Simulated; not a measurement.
# LaTe (Fm-3m): further runs

One crystal, LaTe, is run at these levels: RPBE, PBEsol+U, Slater exchange only; tasks: density of states, atomic charges, band structure, single point, equation of state.

Program: an electronic-structure code. These are calculated values, not measurements. Logs are shortened: lines on timing, memory, paths and dates and some standing lists are left out, and cuts for length are marked.

## 1. The crystal as given

The structure is cubic, space group Fm-3m (No. 225). The conventional cell has a = 6.436 Å, b = 6.436 Å, c = 6.436 Å, α = 90.00°, β = 90.00°, γ = 90.00°. La (site symmetry m-3m) has 6 Te at 3.22 Å as nearest neighbours. Around Te (site symmetry m-3m) lie 6 La at 3.22 Å.

## 2. Density of states, RPBE, collinear spin, random start (volume scaled by 1.04)

Input file input.yaml:

```yaml
crystal:
  lattice:
    - [0.0, 3.2603469615, 3.2603469615]
    - [3.2603469615, 0.0, 3.2603469615]
    - [3.2603469615, 3.2603469615, 0.0]
  atoms:
    - { symbol: La, position: [0.0, 0.0, 0.0], spin: 1.0 }
    - { symbol: Te, position: [0.5, 0.5, 0.5] }
kpoints:
  mp_grid: { grid: [7, 7, 7] }
scf:
  occupations: { method: fermi_dirac, width: 0.025 }
  lower_state_search: "off"
hamiltonian:
  xc: rpbe
  pseudopotentials: { kind: all_electron, lapw: { basis_error: 0.0005 } }
magnetization:
  spin_polarized: true
  initial_magnetization: 1.0
  spin_locking: { lock_magnetization: hard }
output:
  forces: true
  stress: true
  eigenvalues: true
  dos: { projected: false, de: 0.1, e_range: [-10, 10] }
```

Potentials or basis: all-electron LAPW, scalar-relativistic.

The run is started by

```bash
> dft run input.yaml --threads 2 --pin off --max-ram 6144MiB --backend cpu --events-out ev --progress --plain --runs-dir out
```

The log of the run:

```text
Warning: RAYON_NUM_THREADS=2 ignored (pool sized by the plan → 2); use --threads N
LAPW: plane waves up to 6.719 Å⁻¹, error target 5.0e-4 eV per atom; small_component_spin mean_spin; Te in spheres of 1.648 Å, 24 of its electrons in bands, Dirac shells []; La in spheres of 1.613 Å, 29 of its electrons in bands, Dirac shells [] (how accurate: hamiltonian.pseudopotentials.lapw.basis_error, Limitations)
Engine: dft, aarch64-unknown-linux-gnu
Pseudopotentials: kind: all_electron
Pseudopotential: La, LAPW, valence charge 29, lapw/all_electron/scalar/gaussian/La, Koelling and Harmon's equation, gaussian nucleus
Pseudopotential: Te, LAPW, valence charge 24, lapw/all_electron/scalar/gaussian/Te, Koelling and Harmon's equation, gaussian nucleus
Functional definition: RPBE
  parameter kappa = 0.804
  parameter beta = 0.06672455060314922
  exchange = rpbe_x(kappa = kappa, mu = beta*pi^2/3)
  correlation = pbe_c(beta = beta)
Crystal: 2 atoms, lattice volume = 69.314 Å³
Basis set: ecut = 171.9962917769038 eV, 339 PW (Γ), exchange–correlation at level 2
Bands: 33, of which v1, the nominal top of the filled ones, is band 27 counted from 1 (26 counted from 0)
Symmetry: 48 space group operations
Space group: Fm-3m (ITA 225), of the structure as read, at distance tolerance 4.1e-5 Å
Magnetic group: BNS 225.116 (UNI 1618), of the structure as read, at distance tolerance 4.1e-5 Å
k-points: 20 of 343
Non-local potential: La, projectors of the file, none
Non-local potential: Te, projectors of the file, none
Initial density: superposition of atomic densities (chi_scale 0.1, normalization cell, long waves kept (reshape's long-wave potential 0.00 eV rms))
Starting moments: Σ|m| = 1 μB on 1 of 2 sites
Initial wavefunctions: plane waves of lowest kinetic energy (no species holds an atomic orbital)
Functional: x = rpbe, c = pbe(β = 0.06672455060314922)
iter 1 solved again at ethr=2.09e-4 eV; its pass at ethr=1.00e-1 eV (dr2=1.11e-1 eV) is discarded
SCF iter   1: F=—  HF=-416014.005654 eV  |F-HF|=—  |Δ(HF+E_count)|=         —  Δρ=6.48e-3 (↑3.06e-3 ↓6.48e-3)  dr2=1.10e-1  dr2_m=2.68e-3  M=1.000 μB ∫|m|=1.009 μB  β_m=0.30  ethr=2.09e-4  ⟨swp⟩=2.9  Hψ=8451  notcnv=0
preconditioner: auto → Kerker (q_TF=auto, 2.609 Å⁻¹)  [metal: Δε(μ)=0.034 eV  Ē_g=5.432 eV  σ=0.025 eV  W_gap=0.32  n_scr=14 (ndim 8)  ℏωp=13.4 eV  f_vac=0.000  D(μ)=1.02/eV (n_scr^D=0)]
spin=Collinear: Kerker preconditioning applied to the charge; magnetization (m = ρ↑ − ρ↓) channel mixes plain (no charge-response kernel on spin).
SCF iter   2: F=—  HF=-416013.980623 eV  |F-HF|=—  |Δ(HF+E_count)|=   2.50e-2  Δρ=5.61e-3 (↑3.88e-3 ↓5.61e-3)  dr2=1.15e-1  dr2_m=3.17e-3  M=1.000 μB ∫|m|=1.004 μB  β_m=0.34  ethr=2.08e-4  ⟨swp⟩=3.0  Hψ=4582  notcnv=0
preconditioner: auto → none  [insulator: Δε(μ)=0.120 eV  Ē_g=5.931 eV  σ=0.025 eV  W_gap=0.78  n_scr=14 (ndim 8)  ℏωp=13.4 eV  f_vac=0.000  D(μ)=0.19/eV (n_scr^D=0)  ε∞_Penn≈6.1]
SCF iter   3: F=—  HF=-416013.989504 eV  |F-HF|=—  |Δ(HF+E_count)|=   8.88e-3  Δρ=3.61e-3 (↑1.83e-3 ↓3.61e-3)  dr2=3.18e-2  dr2_m=1.62e-3  M=1.000 μB ∫|m|=1.008 μB  β_m=0.52  ethr=2.08e-4  ⟨swp⟩=2.0  Hψ=4372  notcnv=0
iter 4 solved again at ethr=2.99e-6 eV; its pass at ethr=6.00e-5 eV (dr2=1.59e-3 eV) is discarded
SCF iter   4: F=—  HF=-416014.014787 eV  |F-HF|=—  |Δ(HF+E_count)|=   2.53e-2  Δρ=1.08e-3 (↑4.64e-4 ↓1.08e-3)  dr2=1.58e-3  dr2_m=2.61e-4  M=1.000 μB ∫|m|=1.016 μB  β_m=0.58  ethr=2.99e-6  ⟨swp⟩=2.0  Hψ=7220  notcnv=0
SCF iter   5: F=—  HF=-416014.018740 eV  |F-HF|=—  |Δ(HF+E_count)|=         —  Δρ=2.47e-4 (↑2.47e-4 ↓2.35e-4)  dr2=2.76e-6  dr2_m=3.58e-5  M=1.000 μB ∫|m|=1.022 μB  β_m=0.67  ethr=2.99e-6  ⟨swp⟩=3.0  Hψ=4516  notcnv=0
the basis was enlarged: its passes take 742.6 KiB over the memory plan, 2 of 2 planned eigensolver slots
SCF iter   6: F=—  HF=-416014.019109 eV  |F-HF|=—  |Δ(HF+E_count)|=   3.69e-4  Δρ=9.77e-5 (↑9.77e-5 ↓7.10e-5)  dr2=1.29e-6  dr2_m=4.49e-6  M=1.000 μB ∫|m|=1.025 μB  β_m=0.82  ethr=5.20e-9  ⟨swp⟩=4.0  Hψ=4700  notcnv=0
SCF iter   7: F=—  HF=-416014.019154 eV  |F-HF|=—  |Δ(HF+E_count)|=   4.41e-5  Δρ=9.38e-6 (↑7.03e-6 ↓9.38e-6)  dr2=2.07e-8  dr2_m=3.73e-8  M=1.000 μB ∫|m|=1.026 μB  β_m=0.82  ethr=2.43e-9  ⟨swp⟩=4.0  Hψ=4651  notcnv=0
iter 8 did not close the SCF: its close was put off for a magnetic moment that had not settled (scf_convergence_deferred on its scf_iter line)
SCF iter   8: F=-416014.019153 eV  HF=-416014.019154 eV  |F-HF|=2.57e-8  |Δ(HF+E_count)|=   6.46e-9  Δρ=2.47e-6 (↑2.47e-6 ↓1.53e-6)  dr2=4.75e-9  dr2_m=1.95e-9  M=1.000 μB ∫|m|=1.026 μB  β_m=0.84  ethr=3.91e-11  ⟨swp⟩=3.7  Hψ=4572  notcnv=0
iter 9 did not close the SCF: its close was put off for a magnetic moment that had not settled (scf_convergence_deferred on its scf_iter line)
SCF iter   9: F=-416014.019154 eV  HF=-416014.019154 eV  |F-HF|=7.80e-9  |Δ(HF+E_count)|=   2.50e-9  Δρ=1.02e-6 (↑1.02e-6 ↓2.82e-7)  dr2=1.49e-9  dr2_m=2.19e-10  M=1.000 μB ∫|m|=1.027 μB  β_m=0.92  ethr=8.96e-12  ⟨swp⟩=3.0  Hψ=4442  notcnv=0
SCF iter  10: F=-416014.019154 eV  HF=-416014.019154 eV  |F-HF|=1.16e-10  |Δ(HF+E_count)|=   2.27e-9  Δρ=9.03e-8 (↑8.56e-8 ↓9.03e-8)  dr2=2.75e-11  dr2_m=1.96e-12  M=1.000 μB ∫|m|=1.027 μB  ethr=6.24e-12 (applied; sched 2.81e-12)  ⟨swp⟩=3.0  Hψ=4296  notcnv=0
SCF 1 converged in 10 iterations: F = -416014.019154 eV  dr2 = 2.75e-11
SCF converged after 10 iterations
Stability checked in part: among states of this total moment the steps that led to this state did not find it unstable. No probe was made; neither looks for a lower state of another moment (fixed_total_moment; see scf.lower_state_search)
Magnetization: 1.0000 μB (27.0000 up, 26.0000 down)
Absolute magnetization: 1.0265 μB (∫|ρ↑−ρ↓|)
Spin contamination: 0.0050 ħ² per cell (⟨S²⟩ above its minimum at these occupations)
Per-site moments (μB) at R_I (Å): [(0.4703255977579559, 1.6125920870076818), (0.05423443568073694, 1.6477548259093626)]
Free energy (F): -416014.019154 eV
Harris-Foulkes:  -416014.019154 eV  (|F-HF|=1.16e-10)
Internal energy: -416014.018343 eV  (E = F + TS)
E sigma→0 (E₀):  -416014.018748 eV
Entropy (-TS):   -0.000811 eV (-0.406 meV/atom)
Fermi energy:    13.484665 (↑ 14.207299, ↓ 12.098146) eV
--- Per-component energies (eV) ---
  E_band       = -3501.531929
  E_kinetic    = 442110.917659
  E_xc         = -10362.579539
  E_electrostatic = -847762.356463  (all electrons and nuclei)
  E_smearing   = -0.000811  (= −TS)
  E_closure    = 0.000000  (closes the sum)
  E_atoms      = -416003.833728  (free atoms, spherical and without spin; not in F)
  Σ components = -416014.019154   (vs F -416014.019154, Δ=0.00e0)
  Basis errors (estimates in eV, not in F): energy 2.8e-4 per atom: plane waves 2.6e-4 (1.3e-4 summed), levels above the bands 1.7e-19, relativity 1.4e-8, radial functions 2.3e-5, core shells 1.5e-11; eigenvalues (radial functions only) 7.2e-7; not estimated: angular momenta, meshes, grids; target (lapw.basis_error) 5.0e-4; muffin-tin radii Te 1.648 Å, La 1.613 Å
--- Forces (eV/Å), atoms counted from 1 ---
  atom   1  La    -0.00000000     0.00000000    -0.00000000
  atom   2  Te     0.00000000    -0.00000000    -0.00000000
  max |Σ_I F_I| component: 3.45e-30 eV/Å
--- Stress (GPa, compression-positive) ---
        1.884516       0.000000       0.000000
        0.000000       1.884516       0.000000
        0.000000       0.000000       1.884516
  P = ⅓ Tr σ = 1.8845 GPa (18.845 kbar)
--- Band table (eV; the first three rows and the last of 40) ---
  k-point 0 ↑: bands = ["-246.4257", "-179.9832", "-179.9832", "-179.9832", "-146.3458", "-96.3633", "-96.3633", "-96.3633", "-83.9631", "-83.9631", "-83.9631", "-83.9538", "-83.9538", "-23.6799", "-23.6799", "-23.6622", "-23.6622", "-23.6622", "-19.8257", "-3.5532", "-3.5532", "-3.5532", "1.4994", "11.3885", "11.3885", "11.3885", "13.5054", "13.5054", "13.5054", "14.2640", "14.2640", "14.6753", "14.8213"]
  k-point 1 ↑: bands = ["-246.4257", "-179.9832", "-179.9832", "-179.9832", "-146.3458", "-96.3633", "-96.3633", "-96.3633", "-83.9631", "-83.9631", "-83.9631", "-83.9538", "-83.9538", "-23.6799", "-23.6799", "-23.6622", "-23.6621", "-23.6621", "-19.8222", "-3.6369", "-3.5556", "-3.5556", "1.6808", "10.5538", "10.9504", "10.9504", "13.5518", "13.7519", "13.7519", "14.6885", "14.6885", "14.8547", "15.1835"]
  k-point 2 ↑: bands = ["-246.4257", "-179.9832", "-179.9832", "-179.9832", "-146.3458", "-96.3633", "-96.3633", "-96.3633", "-83.9631", "-83.9631", "-83.9631", "-83.9538", "-83.9538", "-23.6800", "-23.6800", "-23.6621", "-23.6619", "-23.6619", "-19.8143", "-3.8114", "-3.5607", "-3.5607", "2.0974", "9.3247", "10.2934", "10.2934", "13.7674", "14.3200", "14.3200", "14.9967", "14.9967", "15.0481", "15.1889"]
  k-point 19 ↓: bands = ["-246.3355", "-179.8936", "-179.8936", "-179.8936", "-146.3424", "-96.3608", "-96.3608", "-96.3608", "-83.8696", "-83.8696", "-83.8696", "-83.8657", "-83.8657", "-23.6857", "-23.6840", "-23.6629", "-23.6627", "-23.6623", "-19.5945", "-3.4782", "-3.4525", "-3.3634", "2.1503", "9.8143", "10.3453", "10.3949", "14.2849", "14.7580", "15.1299", "15.1488", "15.1839", "15.2836", "15.3299"]
```

Run time: 11 s. Hardware: 2 threads of Arm Neoverse V1, shared host; peak memory 0.41 GiB.

Results:

```
Free energy     : -416014.0192 eV
Pressure        : 1.9 GPa
Absolute moment : 1.03 μB per cell
Site moments    : La +0.47; Te +0.05 μB
```

Caveat: the total moment is fixed, so each spin has its own Fermi level. The run has no spin-orbit coupling, so splittings on La, Te are missing.

## 3. Atomic charges, PBEsol+U, collinear spin, ferromagnetic start

Input file input.yaml:

```yaml
crystal:
  lattice: { a: 6.436, b: 6.436, c: 6.436, alpha: 90.0, beta: 90.0, gamma: 90.0 }
  space_group: 225
  setting: { hermann_mauguin: Fm-3m }
  reduce_to_primitive: true
  atoms:
    - { symbol: La, position: [0.0, 0.0, 0.0], spin: 0.5 }
    - { symbol: Te, position: [0.5, 0.0, 0.0] }
kpoints:
  mp_grid: { grid: [7, 7, 7] }
scf:
  occupations: { method: gaussian, width: 0.1 }
hamiltonian:
  xc: pbesol
  pseudopotentials:
    kind: all_electron
    lapw: { basis_error: 0.001, muffin_tin_radii: { La: 1.287, Te: 1.287 } }
    dirac_shells: { La: ["4p", "3d"], Te: ["3p", "3d"] }
  hubbard:
    sites: [{ species: La, l: f, u_eff: 4 }]
    double_counting: amf
    projectors: ortho-atomic
magnetization:
  spin_polarized: true
output:
  forces: true
  stress: true
  eigenvalues: true
  populations: true
  hubbard: {}
```

Potentials or basis: all-electron LAPW, inner shells corrected to Dirac's equation.

The run is started by

```bash
> dft run input.yaml --threads 2 --pin off --max-ram 6144MiB --backend cpu --events-out ev --progress --plain --runs-dir out
```

It took 23 s on 2 threads of Arm Neoverse V1, shared host; peak memory 0.47 GiB.

It converged, with:

- Free energy: -416004.0689 eV
- Pressure: -1.2 GPa
- Band gap on the k mesh: none (metal or under the smearing width)
- Net moment: 0.00 μB per cell
- Absolute moment: 0.00 μB per cell

Levels at points of the mesh, in eV from the Fermi level:
Spin up:
```tsv
k point	band 24	band 25	band 26	band 27	band 28	band 29	band 30	band 31
(0.00, 0.00, 0.00)	-2.36	-2.36	-2.36	-0.08	-0.08	-0.08	0.59	0.59
```
Spin down:
```tsv
k point	band 24	band 25	band 26	band 27	band 28	band 29	band 30	band 31
(0.00, 0.00, 0.00)	-2.36	-2.36	-2.36	-0.08	-0.08	-0.08	0.59	0.59
```

Caveat: the U is typed as a test and isn't derived for this compound; the starting moments weren't kept.

## 4. Band structure, Slater exchange only, collinear spin, ferromagnetic start

Input file input.yaml:

```yaml
crystal:
  lattice:
    - [0.0, 3.218, 3.218]
    - [3.218, 0.0, 3.218]
    - [3.218, 3.218, 0.0]
  atoms:
    - { symbol: La, position: [0.0, 0.0, 0.0], spin: 0.5 }
    - { symbol: Te, position: [0.5, 0.5, 0.5] }
kpoints:
  mp_grid: { grid: [7, 7, 7] }
  band_path:
    path:
      - [0.0, 0.0, 0.0]
      - [0.5, 0.0, 0.5]
      - [0.5, 0.25, 0.75]
      - [0.375, 0.375, 0.75]
      - [0.0, 0.0, 0.0]
      - [0.5, 0.5, 0.5]
      - [0.625, 0.25, 0.625]
      - [0.5, 0.25, 0.75]
    npoints: 10
scf:
  occupations: { method: fermi_dirac, width: 0.05 }
  lower_state_search: "off"
hamiltonian:
  xc: { exchange: slater, correlation: none }
  pseudopotentials:
    kind: all_electron
    lapw: { basis_error: 0.0005 }
    relativity: none
magnetization:
  spin_polarized: true
output:
  forces: true
  stress: true
  eigenvalues: true
```

Potentials or basis: all-electron LAPW, non-relativistic.

The run is started by

```bash
> dft run input.yaml --threads 2 --pin off --max-ram 6144MiB --backend cpu --events-out ev --progress --plain --runs-dir out
```

The log of the run:

```text
Warning: RAYON_NUM_THREADS=2 ignored (pool sized by the plan → 2); use --threads N
[... 83 lines left out ...]
--- Band table (eV; the first three rows and the last of 40) ---
  k-point 0 ↑: bands = ["-220.0496", "-170.2377", "-170.2377", "-170.2377", "-131.1802", "-91.1260", "-91.1260", "-91.1260", "-83.0638", "-83.0638", "-83.0638", "-83.0506", "-83.0506", "-23.4293", "-23.4293", "-23.4073", "-23.4073", "-23.4073", "-13.5261", "-0.2383", "-0.2383", "-0.2383", "4.3211", "13.1884", "13.1884", "13.1884", "15.4266", "15.4266", "15.4266", "15.5176", "15.8124", "15.8124", "15.8124", "16.1178", "16.1178", "16.3585", "16.3585", "16.3585", "18.0649"]
  k-point 1 ↑: bands = ["-220.0496", "-170.2377", "-170.2377", "-170.2377", "-131.1802", "-91.1260", "-91.1260", "-91.1260", "-83.0638", "-83.0638", "-83.0638", "-83.0506", "-83.0506", "-23.4294", "-23.4294", "-23.4072", "-23.4072", "-23.4072", "-13.5171", "-0.3706", "-0.2411", "-0.2411", "4.5575", "12.5131", "12.7575", "12.7575", "15.2268", "15.5026", "15.5026", "15.7157", "15.7949", "15.7949", "15.8143", "16.0686", "16.0686", "16.5092", "17.3970", "17.3970", "18.8733"]
  k-point 2 ↑: bands = ["-220.0496", "-170.2377", "-170.2377", "-170.2377", "-131.1802", "-91.1260", "-91.1260", "-91.1260", "-83.0638", "-83.0638", "-83.0638", "-83.0506", "-83.0506", "-23.4294", "-23.4294", "-23.4072", "-23.4070", "-23.4070", "-13.4969", "-0.6371", "-0.2474", "-0.2474", "5.0894", "11.3640", "12.0833", "12.0833", "15.2658", "15.5606", "15.5606", "15.7398", "15.7398", "15.7761", "15.8185", "16.7040", "16.7040", "16.8745", "19.1559", "19.1559", "19.8819"]
  k-point 19 ↓: bands = ["-220.0496", "-170.2377", "-170.2377", "-170.2377", "-131.1802", "-91.1260", "-91.1260", "-91.1260", "-83.0638", "-83.0638", "-83.0638", "-83.0506", "-83.0506", "-23.4301", "-23.4293", "-23.4071", "-23.4069", "-23.4065", "-13.4615", "-0.5596", "-0.5242", "-0.3786", "5.0169", "11.5309", "12.1367", "12.1427", "15.2425", "15.4722", "15.6502", "15.6748", "15.7150", "15.7863", "15.8157", "16.6223", "17.2982", "18.5560", "18.6298", "18.9598", "21.9646"]
```

bands.tsv:

```text
[... 85 lines left out ...]
```

It took 22 s on 2 threads of Arm Neoverse V1, shared host; peak memory 0.4 GiB.

What came out:

| Property | Result |
| --- | --- |
| Free energy | -403169.2021 eV |
| Pressure | 3.3 GPa |
| Band gap along the path | none (metal or under the smearing width) |
| Net moment | 0.00 μB per cell |
| Absolute moment | 0.00 μB per cell |

Levels at the corners of the path, in eV from the Fermi level:
Spin up:
```tsv
point	band 23	band 24	band 25	band 26	band 27	band 28	band 29	band 30
Γ	-10.85	-1.98	-1.98	-1.98	0.26	0.26	0.26	0.35
X	-10.55	-3.07	-2.27	-2.27	-1.36	0.47	0.47	0.52
W	-10.19	-3.57	-2.99	-2.99	0.19	0.19	0.50	0.50
K	-10.21	-3.46	-3.07	-2.93	-0.27	0.43	0.44	0.51
Γ	-10.85	-1.98	-1.98	-1.98	0.26	0.26	0.26	0.35
L	-9.56	-4.70	-3.54	-3.54	0.28	0.41	0.41	0.55
U	-10.21	-3.46	-3.07	-2.93	-0.27	0.43	0.44	0.51
W	-10.19	-3.57	-2.99	-2.99	0.19	0.19	0.50	0.50
```
Spin down:
```
point  band 24  band 25  band 26  band 27  band 28  band 29
    Γ    -1.98    -1.98    -1.98     0.26     0.26     0.26
    X    -3.07    -2.27    -2.27    -1.36     0.47     0.47
    W    -3.57    -2.99    -2.99     0.19     0.19     0.50
    K    -3.46    -3.07    -2.93    -0.27     0.43     0.44
    Γ    -1.98    -1.98    -1.98     0.26     0.26     0.26
    L    -4.70    -3.54    -3.54     0.28     0.41     0.41
    U    -3.46    -3.07    -2.93    -0.27     0.43     0.44
    W    -3.57    -2.99    -2.99     0.19     0.19     0.50
```

Caveat: relativity is left out, which matters for the heavier elements; spin-orbit coupling is left out, which moves the levels of the heavy elements; the starting moments weren't kept.

## 5. Single point, Slater exchange only, collinear spin, ferromagnetic start, 31.32 Å³/atom (volume scaled by 0.94)

Input file input.yaml:

```yaml
crystal:
  lattice:
    - [0.0, 3.1523080978, 3.1523080978]
    - [3.1523080978, 0.0, 3.1523080978]
    - [3.1523080978, 3.1523080978, 0.0]
  atoms:
    - { symbol: La, position: [0.0, 0.0, 0.0], spin: 0.5 }
    - { symbol: Te, position: [0.5, 0.5, 0.5] }
kpoints:
  mp_grid: { grid: [7, 7, 7] }
scf:
  occupations: { method: fermi_dirac, width: 0.025 }
hamiltonian:
  xc: { exchange: slater, correlation: none }
  pseudopotentials:
    kind: all_electron
    lapw: { basis_error: 0.0005 }
    relativity: none
magnetization:
  spin_polarized: true
output:
  forces: true
  stress: true
  eigenvalues: true
```

The run is started by

```bash
> dft run input.yaml --threads 2 --pin off --max-ram 6144MiB --backend cpu --events-out ev --progress --plain --runs-dir out
```

Wall time 12 s (2 threads of Arm Neoverse V1, shared host); peak memory 0.4 GiB.

Results (log left out):

* Free energy: -403169.0588 eV
* Pressure: 7.7 GPa
* Band gap on the k mesh: none (metal or under the smearing width)
* Net moment: 0.00 μB per cell
* Absolute moment: 0.00 μB per cell

Caveat: relativity is left out, which matters for the heavier elements; the starting moments weren't kept.

## 6. Single point, Slater exchange only, collinear spin, ferromagnetic start, 31.99 Å³/atom (volume scaled by 0.96)

Changes to input.yaml since step 5:

```diff
@@ -2,5 +2,5 @@
   lattice:
-    - [0.0, 3.1523080978, 3.1523080978]
-    - [3.1523080978, 0.0, 3.1523080978]
-    - [3.1523080978, 3.1523080978, 0.0]
+    - [0.0, 3.1745081821, 3.1745081821]
+    - [3.1745081821, 0.0, 3.1745081821]
+    - [3.1745081821, 3.1745081821, 0.0]
   atoms:
```

Potentials or basis: all-electron LAPW, non-relativistic.

The run is started by

```bash
> dft run input.yaml --threads 2 --pin off --max-ram 6144MiB --backend cpu --events-out ev --progress --plain --runs-dir out
```

Wall time 13 s (2 threads of Arm Neoverse V1, shared host); peak memory 0.41 GiB.

It converged, with:

* Free energy: -403169.1159 eV
* Pressure: 6.1 GPa
* Band gap on the k mesh: none (metal or under the smearing width)
* Net moment: 0.00 μB per cell
* Absolute moment: 0.00 μB per cell

Caveat: relativity is left out, which matters for the heavier elements; the starting moments weren't kept.

(Continued in part 2 of 2.)
